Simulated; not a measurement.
The cell is COD entry 1536958, as deposited and not checked against the literature; nothing was relaxed.

Input and log of a run on CsCuO: DFT, PBE, all-electron LAPW, scalar-relativistic.

```yaml
crystal:
  lattice:
    - [2.9495, -5.119, 0.0]
    - [2.9495, 5.119, 0.0]
    - [0.0, 0.0, 5.086]
  atoms:
    - { symbol: Cs, position: [0.6715, 0.3285, 0.75] }
    - { symbol: Cs, position: [0.3285, 0.6715, 0.25] }
    - { symbol: Cu, position: [0.0, 0.0, 0.5] }
    - { symbol: Cu, position: [0.0, 0.0, 0.0] }
    - { symbol: O, position: [0.1261, 0.8739, 0.75] }
    - { symbol: O, position: [0.8739, 0.1261, 0.25] }
kpoints:
  mp_grid: { grid: [6, 6, 6] }
  band_path:
    path:
      - [0.0, 0.0, 0.0]
      - [-0.5, 0.5, 0.0]
      - [-0.3329977942, 0.6670022058, 0.0]
      - [0.3329977942, 0.3329977942, 0.0]
      - [0.0, 0.0, 0.0]
      - [0.0, 0.0, 0.5]
      - [0.3329977942, 0.3329977942, 0.5]
      - [-0.3329977942, 0.6670022058, 0.5]
      - [-0.5, 0.5, 0.5]
    npoints: 8
scf:
  occupations: { method: fermi_dirac, width: 0.08 }
hamiltonian:
  xc: pbe
  pseudopotentials: { kind: all_electron, lapw: { basis_error: 0.0005 } }
output:
  forces: true
  stress: true
  eigenvalues: true
  populations: true
  dos: { projected: true, de: 0.2, e_range: [-14, 8] }
```

Output:

```
Cs: projections on atomic orbitals take those of the free atom 1s2 2s2 2p6 3s2 3p6 3d10 4s2 4p6 4d10 5s2 5p6 6s1, of charge +0.00 (hamiltonian.pseudopotentials.projection_atoms)
Cu: projections on atomic orbitals take those of the free atom 1s2 2s2 2p6 3s2 3p6 3d10 4s1, of charge +0.00 (hamiltonian.pseudopotentials.projection_atoms)
O: projections on atomic orbitals take those of the free atom 1s2 2s2 2p4, of charge +0.00 (hamiltonian.pseudopotentials.projection_atoms)
LAPW: plane waves up to 12.051 Å⁻¹, error target 5.0e-4 eV per atom; small_component_spin mean_spin; O in spheres of 0.810 Å, 8 of its electrons in bands, Dirac shells []; Cu in spheres of 1.002 Å, 19 of its electrons in bands, Dirac shells []; Cs in spheres of 1.037 Å, 37 of its electrons in bands, Dirac shells []
Engine: dft
Pseudopotentials: kind: all_electron
Pseudopotential: Cs, LAPW, valence charge 37, Koelling and Harmon's equation, gaussian nucleus
Pseudopotential: Cu, LAPW, valence charge 19, Koelling and Harmon's equation, gaussian nucleus
Pseudopotential: O, LAPW, valence charge 8, Koelling and Harmon's equation, gaussian nucleus
Functional definition: PBE
  parameter kappa = 0.804
  parameter beta = 0.06672455060314922
  exchange = pbe_x(kappa = kappa, mu = beta*pi^2/3)
  correlation = pbe_c(beta = beta)
Crystal: 6 atoms, lattice volume = 153.582 Å³
Basis set: ecut = 553.2934143650726 eV, 4543 PW (Γ), exchange–correlation at level 2
Bands: 77, of which v1, the nominal top of the filled ones, is band 64 counted from 1 (63 counted from 0)
Symmetry: 8 space group operations
Space group: Cmcm (ITA 63), of the structure as read, at distance tolerance 5.4e-5 Å
k-points: 52 of 216
Non-local potential: Cs, projectors of the file, none
Non-local potential: Cu, projectors of the file, none
Non-local potential: O, projectors of the file, none
Initial density: superposition of atomic densities (chi_scale 0.1, normalization cell, long waves kept (reshape's long-wave potential 0.02 eV rms))
Initial wavefunctions: plane waves of lowest kinetic energy (no species holds an atomic orbital)
Functional: x = pbe(κ = 0.804, μ = 0.2195149727645171), c = pbe(β = 0.06672455060314922)
iter 1 solved again at ethr=1.35e-2 eV; its pass at ethr=1.00e-1 eV (dr2=1.73e1 eV) is discarded
SCF iter   1: F=—  HF=-517944.546056 eV  |F-HF|=—  |Δ(HF+E_count)|=         —  Δρ=9.22e-2  dr2=1.73e1  ethr=1.35e-2  ⟨swp⟩=2.0  Hψ=25707  notcnv=0
preconditioner: auto → Resta (q_TF=auto, 2.647 Å⁻¹)  ε∞=4.2  [insulator: Δε(μ)=0.255 eV  Ē_g=12.039 eV  σ=0.080 eV  W_gap=0.64  n_scr=46 (ndim 8)  ℏωp=21.6 eV  f_vac=0.252  D(μ)=0.64/eV (n_scr^D=0)  ε∞_Penn≈4.2]
SCF iter   2: F=—  HF=-517944.837645 eV  |F-HF|=—  |Δ(HF+E_count)|=   2.92e-1  Δρ=5.24e-2  dr2=5.52e0  ethr=1.35e-2  ⟨swp⟩=3.0  Hψ=12540  notcnv=0
SCF iter   3: F=—  HF=-517937.676810 eV  |F-HF|=—  |Δ(HF+E_count)|=    7.16e0  Δρ=1.81e-2  dr2=1.44e0  ethr=4.31e-3  ⟨swp⟩=3.0  Hψ=11467  notcnv=0
SCF iter   4: F=—  HF=-517937.319951 eV  |F-HF|=—  |Δ(HF+E_count)|=         —  Δρ=9.86e-3  dr2=4.40e-1  ethr=1.12e-3  ⟨swp⟩=2.9  Hψ=11932  notcnv=0
the basis was enlarged: its passes take 1.4 MiB over the memory plan, 2 of 2 planned eigensolver slots
iter 5 solved again at ethr=2.25e-5 eV; its pass at ethr=3.44e-4 eV (dr2=2.88e-2 eV) is discarded
SCF iter   5: F=—  HF=-517937.197962 eV  |F-HF|=—  |Δ(HF+E_count)|=   1.22e-1  Δρ=3.37e-3  dr2=2.88e-2  ethr=2.25e-5  ⟨swp⟩=2.0  Hψ=20215  notcnv=0
SCF iter   6: F=—  HF=-517937.204324 eV  |F-HF|=—  |Δ(HF+E_count)|=   6.36e-3  Δρ=1.08e-3  dr2=2.83e-3  ethr=2.25e-5  ⟨swp⟩=3.0  Hψ=11879  notcnv=0
SCF iter   7: F=—  HF=-517937.207486 eV  |F-HF|=—  |Δ(HF+E_count)|=   3.16e-3  Δρ=7.42e-4  dr2=1.05e-3  ethr=2.21e-6  ⟨swp⟩=3.1  Hψ=12368  notcnv=0
SCF iter   8: F=—  HF=-517937.207600 eV  |F-HF|=—  |Δ(HF+E_count)|=   1.14e-4  Δρ=2.48e-4  dr2=2.03e-4  ethr=8.24e-7  ⟨swp⟩=3.0  Hψ=11979  notcnv=0
SCF iter   9: F=—  HF=-517937.207613 eV  |F-HF|=—  |Δ(HF+E_count)|=   1.31e-5  Δρ=7.02e-5  dr2=1.40e-5  ethr=1.58e-7  ⟨swp⟩=3.0  Hψ=11466  notcnv=0
SCF iter  10: F=—  HF=-517937.207629 eV  |F-HF|=—  |Δ(HF+E_count)|=   1.57e-5  Δρ=2.34e-5  dr2=1.22e-6  ethr=1.09e-8  ⟨swp⟩=3.1  Hψ=12207  notcnv=0
SCF iter  11: F=—  HF=-517937.207633 eV  |F-HF|=—  |Δ(HF+E_count)|=   3.87e-6  Δρ=2.19e-5  dr2=9.60e-7  ethr=9.50e-10  ⟨swp⟩=3.1  Hψ=12383  notcnv=0
SCF iter  12: F=-517937.207632 eV  HF=-517937.207632 eV  |F-HF|=5.28e-8  |Δ(HF+E_count)|=   6.34e-7  Δρ=3.52e-6  dr2=2.45e-8  ethr=7.50e-10  ⟨swp⟩=3.0  Hψ=11773  notcnv=0
SCF 1 converged in 12 iterations: F = -517937.207632 eV  dr2 = 2.45e-8
NSCF: frozen V_eff on 65 k-points
SCF converged after 12 iterations
Free energy (F): -517937.207632 eV
Harris-Foulkes:  -517937.207632 eV  (|F-HF|=5.28e-8)
Internal energy: -517937.207502 eV  (E = F + TS)
E sigma→0 (E₀):  -517937.207567 eV
Entropy (-TS):   -0.000130 eV (-0.022 meV/atom)
Fermi energy:    9.002861 eV
--- Per-component energies (eV) ---
  E_band       = -20754.963717
  E_kinetic    = 546214.369444
  E_xc         = -14629.152776
  E_electrostatic = -1049522.424170  (all electrons and nuclei)
  E_smearing   = -0.000130  (= −TS)
  E_closure    = -0.000000  (closes the sum)
  E_atoms      = -517912.298250  (free atoms, spherical and without spin; not in F)
  Σ components = -517937.207632   (vs F -517937.207632, Δ=0.00e0)
  Basis errors (estimates in eV, not in F): energy 2.8e-4 per atom: plane waves 2.6e-4 (1.6e-4 summed), levels above the bands 1.4e-39, relativity 5.6e-8, radial functions 2.0e-5, core shells 8.7e-8; eigenvalues (radial functions only) 2.1e-6; not estimated: angular momenta, meshes, grids; target (lapw.basis_error) 5.0e-4; muffin-tin radii O 0.810 Å, Cu 1.002 Å, Cs 1.037 Å
--- Forces (eV/Å), atoms counted from 1 ---
  atom   1  Cs     0.00000000    -0.24004315     0.00000000
  atom   2  Cs     0.00000000     0.24004315     0.00000000
  atom   3  Cu     0.00000000     0.00000000     0.00000000
  atom   4  Cu     0.00000000     0.00000000     0.00000000
  atom   5  O      0.00000000    -0.40906506     0.00000000
  atom   6  O      0.00000000     0.40906506     0.00000000
  max |Σ_I F_I| component: 0.00e0 eV/Å
--- Stress (GPa, compression-positive) ---
        2.114218       0.000000       0.000000
        0.000000       2.084517       0.000000
        0.000000       0.000000       1.807909
  P = ⅓ Tr σ = 2.0022 GPa (20.022 kbar)
--- Band table (eV; the first three rows and the last of 52) ---
  k-point 0: bands = ["-694.4184", "-694.4184", "-694.4182", "-694.4182", "-694.4097", "-694.4097", "-694.4091", "-694.4091", "-694.4056", "-694.4056", "-497.2843", "-497.2843", "-206.9090", "-206.9090", "-147.4570", "-147.4570", "-147.4564", "-147.4564", "-147.4270", "-147.4270", "-103.6924", "-103.6872", "-61.2688", "-61.2274", "-61.0229", "-60.9938", "-60.9893", "-60.9893", "-60.9887", "-60.9887", "-60.9651", "-60.9646", "-60.9645", "-60.9644", "-60.9642", "-60.9596", "-60.9534", "-60.9534", "-13.6590", "-13.4827", "-9.6380", "-9.1798", "-0.7837", "-0.7766", "-0.7599", "-0.2795", "-0.2499", "-0.1634", "2.9996", "3.1233", "4.4692", "5.0044", "5.0062", "5.1081", "5.7679", "6.0164", "6.1688", "6.3096", "6.5071", "6.5737", "6.6109", "6.7496", "8.3183", "8.3921", "9.5446", "9.7056", "10.7464", "12.6212", "12.8301", "13.1541", "13.2701", "13.4019", "13.8266", "14.1019", "15.3847", "15.7457", "16.0327"]
  k-point 1: bands = ["-694.4184", "-694.4184", "-694.4182", "-694.4182", "-694.4097", "-694.4097", "-694.4091", "-694.4091", "-694.4056", "-694.4056", "-497.2843", "-497.2843", "-206.9090", "-206.9090", "-147.4570", "-147.4570", "-147.4564", "-147.4564", "-147.4270", "-147.4270", "-103.6921", "-103.6875", "-61.2658", "-61.2300", "-61.0212", "-60.9959", "-60.9893", "-60.9893", "-60.9887", "-60.9887", "-60.9648", "-60.9646", "-60.9646", "-60.9644", "-60.9642", "-60.9600", "-60.9534", "-60.9534", "-13.6454", "-13.4926", "-9.6095", "-9.2130", "-0.7735", "-0.7395", "-0.7311", "-0.3160", "-0.2826", "-0.2430", "3.0520", "3.1821", "4.5209", "4.7779", "4.8614", "5.2421", "5.5557", "6.0456", "6.1904", "6.4113", "6.4985", "6.6353", "6.8290", "6.8477", "7.9701", "8.2363", "9.9445", "9.9761", "10.6062", "12.0502", "12.8461", "13.2629", "13.6070", "13.6128", "14.0181", "14.7027", "14.8870", "15.7684", "16.6449"]
  k-point 2: bands = ["-694.4184", "-694.4184", "-694.4182", "-694.4182", "-694.4097", "-694.4097", "-694.4091", "-694.4091", "-694.4056", "-694.4056", "-497.2843", "-497.2843", "-206.9090", "-206.9090", "-147.4570", "-147.4570", "-147.4564", "-147.4564", "-147.4270", "-147.4270", "-103.6911", "-103.6885", "-61.2579", "-61.2372", "-61.0162", "-61.0017", "-60.9893", "-60.9893", "-60.9887", "-60.9887", "-60.9646", "-60.9646", "-60.9645", "-60.9644", "-60.9635", "-60.9610", "-60.9534", "-60.9534", "-13.6094", "-13.5210", "-9.5301", "-9.3016", "-0.7268", "-0.6564", "-0.6392", "-0.4182", "-0.4091", "-0.3744", "3.1810", "3.2891", "4.4562", "4.5764", "4.6720", "5.2180", "5.6019", "6.1287", "6.2512", "6.3750", "6.4228", "6.6032", "7.1456", "7.2002", "7.4482", "7.9957", "10.4782", "10.6039", "10.6263", "11.1523", "13.0346", "13.2381", "14.0682", "14.2377", "14.4002", "14.5981", "16.0489", "16.0707", "16.6817"]
  k-point 51: bands = ["-694.4184", "-694.4184", "-694.4182", "-694.4182", "-694.4097", "-694.4097", "-694.4091", "-694.4091", "-694.4056", "-694.4056", "-497.2843", "-497.2843", "-206.9090", "-206.9090", "-147.4570", "-147.4570", "-147.4564", "-147.4564", "-147.4270", "-147.4270", "-103.6898", "-103.6898", "-61.2473", "-61.2473", "-61.0092", "-61.0092", "-60.9893", "-60.9893", "-60.9887", "-60.9887", "-60.9646", "-60.9646", "-60.9644", "-60.9644", "-60.9623", "-60.9623", "-60.9534", "-60.9534", "-13.5602", "-13.5602", "-9.4200", "-9.4200", "-0.9951", "-0.9951", "-0.5256", "-0.5256", "-0.2059", "-0.2059", "3.4634", "3.4634", "4.2715", "4.2715", "4.9147", "4.9147", "6.1836", "6.1836", "6.2637", "6.2637", "6.5006", "6.5006", "7.2825", "7.2825", "7.6403", "7.6403", "11.2729", "11.2729", "11.7112", "11.7112", "12.9981", "12.9981", "13.2401", "13.2401", "13.5524", "13.5524", "15.0389", "15.0389", "16.7830"]
--- Löwdin populations: 6 sites ---
  site symbol       q [e]
     0     Cs     54.1865
     1     Cs     54.1865
     2     Cu     28.4950
     3     Cu     28.4950
     4      O      9.0867
     5      O      9.0867
  spilling = 0.002520 (of n_electrons = 184.000000)
```

Cost: the run behind this (6 atoms in its input) took 5.7 min (wall time) on 2 threads (processor not recorded). The program was a development build.
